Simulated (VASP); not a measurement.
Wanted: the native input for a VASP 6.6.1 run.

* Task: relaxation of cell and atoms
* Functional: PBE
* Potentials or basis: VASP PAW PBE potentials, release 54 (Se, Ti_sv)
* Cutoff: 600 eV
* k mesh: 9 × 9 × 5
* Occupations: fermi-dirac, width 0.05 eV
* Spin: no spin polarisation
* Further INCAR settings: ALGO = Fast; EDIFF = 1e-06; IBRION = 2; EDIFFG = -0.01; NSW = 40; ISIF = 3

The structure of TiSe2 lies in POSCAR:

```
TiSe2
1.0
    3.5360000000      0.0000000000      0.0000000000
   -1.7680000000      3.0622658278      0.0000000000
    0.0000000000      0.0000000000      6.0040000000
Se Ti
2 1
Direct
    0.6666666667      0.3333333333      0.7448000000
    0.3333333333      0.6666666667      0.2552000000
    0.0000000000      0.0000000000      0.0000000000
```

The input as run:

INCAR

```
SYSTEM = TiSe2
  ALGO = Fast
  EDIFF = 1E-6
  EDIFFG = -0.01
  ENCUT = 600
  GGA = PE
  IBRION = 2
  ISIF = 3
  ISMEAR = -1
  LASPH = .True.
  LCHARG = .False.
  LREAL = .False.
  LWAVE = .False.
  NELM = 100
  NSW = 40
  PREC = Accurate
  SIGMA = 0.05
```

KPOINTS

```
k-points
0
Gamma
  9 9 5
  0 0 0
```

Potentials or basis: VASP PAW PBE potentials, release 54 (Se, Ti_sv).

Launch:

```console
$ cat potpaw_PBE.54/Se/POTCAR potpaw_PBE.54/Ti_sv/POTCAR > POTCAR
$ mpirun -np 1 vasp_std > vasp.out
```

Results of the run:

The relaxed volume is 24.05 Å³/atom and the relaxed cell is a = 3.543 Å, b = 3.543 Å, c = 6.636 Å, α = 90.00°, β = 90.00°, γ = 120.00°. The space group after relaxing (to 0.05 Å) is P-3m1 (No. 164), the energy gained by relaxing is 9.9 meV/atom and the ionic steps are 19. The pressure after relaxing is 0.0 GPa and the largest force after relaxing is 0.006 eV/Å. The band gap on the k mesh is none (metal or under the smearing width).

Caveat: this functional lacks dispersion, which binds the layers, so the pressure and a relaxed spacing across them are unreliable; the volume moved by +11 % from the deposited cell, more than functionals usually miss.

Wall time 9.7 min on 1 thread of Intel(R) Xeon(R) 6975P-C (Granite Rapids), with other jobs on the host, peak memory 0.24 GiB.
